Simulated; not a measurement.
## LaPt₂: relaxation

input.yaml:

```yaml
crystal:
  lattice:
    - [0.0, 3.853812, 3.853812]
    - [3.853812, 0.0, 3.853812]
    - [3.853812, 3.853812, 0.0]
  atoms:
    - { symbol: La, position: [0.0, 0.0, 0.0] }
    - { symbol: La, position: [0.25, 0.25, 0.25] }
    - { symbol: Pt, position: [0.625, 0.625, 0.625] }
    - { symbol: Pt, position: [0.125, 0.625, 0.625] }
    - { symbol: Pt, position: [0.625, 0.625, 0.125] }
    - { symbol: Pt, position: [0.625, 0.125, 0.625] }
  symmetry: { tolerance: 0.0003 }
kpoints:
  mp_grid: { grid: [8, 8, 8], shift: [0, 0, 0] }
magnetization:
  spin_polarized: false
scf:
  occupations: { method: fermi_dirac, width: 0.0101 }
  lower_state_search: "off"
hamiltonian:
  pseudopotentials: { kind: paw }
  xc: pbe
basis:
  ecutwfc: 420
  fft_grid_basis: typed
relax:
  max_steps: 40
  cell: { p_target: 5.0 }
output:
  forces: true
  stress: true
  eigenvalues: true
  bader: true
  populations: true
  elf: true
  write_potential: true
  volumetric_format: npy
  dos:
    e_range: [-12, 8]
    de: 0.05
    projected: { site_lists: { La: [La], Pt: [Pt] } }
  write_density: true
checkpoint:
  read: saved_state
```

The command:

```bash
dft run input.yaml --threads 2 --pin off --max-ram 3584MiB --backend cpu --events-out ev --progress --plain --runs-dir out
```

Origin of the cell: a database entry, scaled a little.

The saved state is a converged single point of the same cell.

Steps («new basis» is an SCF on plane waves selected anew at the same cell):

```csv
step,ΔH (meV/atom),max force component (eV/Å),P (GPa),volume (Å³),SCF iterations,step was
1,0.0,0.000,9.94,114.47,7,accepted
2,22.1,0.000,-3.12,124.30,7,rejected
3,-7.7,0.000,4.51,118.00,9,accepted
4,-7.8,0.000,4.99,117.66,5,accepted
5,-8.0,0.000,4.99,117.66,6,new basis
```

Step 1, with forces in eV/Å:

```xyz
6
Lattice="0.000 3.854 3.854 3.854 0.000 3.854 3.854 3.854 0.000" Properties=species:S:1:pos:R:3:forces:R:3 pbc="T T T" step=1
La    0.000    0.000    0.000    0.000    0.000    0.000
La    1.927    1.927    1.927    0.000    0.000    0.000
Pt    4.817    4.817    4.817    0.000    0.000    0.000
Pt    4.817    2.890    2.890    0.000    0.000    0.000
Pt    2.890    2.890    4.817    0.000    0.000    0.000
Pt    2.890    4.817    2.890    0.000    0.000    0.000
```

Step 3, with forces in eV/Å:

```xyz
6
Lattice="0.000 3.893 3.893 3.893 0.000 3.893 3.893 3.893 0.000" Properties=species:S:1:pos:R:3:forces:R:3 pbc="T T T" step=3
La    0.000    0.000    0.000    0.000    0.000    0.000
La    1.946    1.946    1.946    0.000    0.000    0.000
Pt    4.866    4.866    4.866    0.000    0.000    0.000
Pt    4.866    2.920    2.920    0.000    0.000    0.000
Pt    2.920    2.920    4.866    0.000    0.000    0.000
Pt    2.920    4.866    2.920    0.000    0.000    0.000
```

Step 5, with forces in eV/Å:

```xyz
6
Lattice="0.000 3.889 3.889 3.889 0.000 3.889 3.889 3.889 0.000" Properties=species:S:1:pos:R:3:forces:R:3 pbc="T T T" step=5
La    0.000    0.000    0.000    0.000    0.000    0.000
La    1.945    1.945    1.945    0.000    0.000    0.000
Pt    4.862    4.862    4.862    0.000    0.000    0.000
Pt    4.862    2.917    2.917    0.000    0.000    0.000
Pt    2.917    2.917    4.862    0.000    0.000    0.000
Pt    2.917    4.862    2.917    0.000    0.000    0.000
```

```
Enthalpy lowered by     : 8.0 meV/atom
Volume change           : 2.78 %
Final pressure          : 4.99 GPa
Relaxation steps listed : 5
```

Caveats: no moments, though an odd count or open d shells may carry them; no spin-orbit coupling, though heavy elements are present; the relaxation held the start's symmetry, so the end may be a saddle point.

Time: 28 s of wall time on 2 CPU thread(s) of a shared host, from a saved density.
